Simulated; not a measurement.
## Relaxation of Ge2Pt

Level of theory: DFT PBE, scalar-relativistic, plane waves, PAW. Settings: 420 eV cutoff, 8×6×14 k-mesh, Gaussian smearing of 0.10 eV, no spin polarisation.

What was changed: relaxed at 90 GPa.

Spin–orbit coupling is left out, which can shift energies with elements as heavy as these.

Other phases may be more stable at this pressure.

Command:

```bash
dft run input.yaml --threads 1 --pin off --max-ram 2560MiB --backend cpu --events-out ev --progress --plain --runs-dir out
```

Input:

```yaml
crystal:
  lattice:
    - [5.3807215256, 0.0, 0.0]
    - [0.0, 5.7247094779, 0.0]
    - [0.0, 0.0, 2.5796265759]
  atoms:
    - { symbol: Ge, position: [0.1576730806, 0.6279861802, 0.0] }
    - { symbol: Ge, position: [0.8423269194, 0.3720138198, 0.0] }
    - { symbol: Ge, position: [0.3423269194, 0.1279861802, 0.5] }
    - { symbol: Ge, position: [0.6576730806, 0.8720138198, 0.5] }
    - { symbol: Pt, position: [0.0, 0.0, 0.0] }
    - { symbol: Pt, position: [0.5, 0.5, 0.5] }
basis:
  ecutwfc: 420
kpoints:
  mp_grid: { grid: [8, 6, 14] }
hamiltonian:
  xc: pbe
scf:
  occupations: { method: gaussian, width: 0.1 }
output:
  forces: true
  stress: true
  eigenvalues: true
relax:
  adjacent_minimum: "off"
  f_tol: 0.008
  max_steps: 50
  cell: { stress_tol: 0.08, p_target: 90.0 }
```

F is the free energy. Steps run on the plane waves of an earlier cell, but the last one, and at times one on the way, on a freshly chosen basis, so a repeated geometry can differ a little in energy. The relaxation lowers the enthalpy F + PV at the target pressure, so F itself can rise.

Steps:

```
step F − F(1) (eV) largest force component (eV/Å) V (Å³/atom) P (GPa)
   1         0.0000                           0.262       13.243    82.44
   2         1.4277                           0.169       12.816    98.07
   3         0.7027                           0.075       13.021    90.08
   4         0.7079                           0.004       13.020    89.98
   5         0.7087                           0.004       13.020    89.99
```

Relaxed structure:

```
CELL_PARAMETERS angstrom
5.40601 0.00000 0.00000
0.00000 5.67191 0.00000
0.00000 0.00000 2.54766
ATOMIC_POSITIONS crystal
Ge 0.15663 0.62609 0.00000
Ge 0.84337 0.37391 0.00000
Ge 0.34337 0.12609 0.50000
Ge 0.65663 0.87391 0.50000
Pt 0.00000 0.00000 0.00000
Pt 0.50000 0.50000 0.50000
```

Symmetry: Pnnm, No. 58, orthorhombic system. The conventional cell has a = 5.406 Å, b = 5.672 Å, c = 2.548 Å, α = 90.00°, β = 90.00°, γ = 90.00°. Ge (site symmetry m) has 3 Ge at 2.22 to 2.55 Å and 3 Pt at 2.28 to 2.36 Å as nearest neighbours. Pt (site symmetry 2/m) has 6 Ge at 2.28 to 2.36 Å and 2 Pt at 2.55 Å as nearest neighbours.

The run converged. The run took 90 s on 1 thread of Intel(R) Xeon(R) 6975P-C (Granite Rapids), with other jobs on the host, peak memory 0.77 GiB.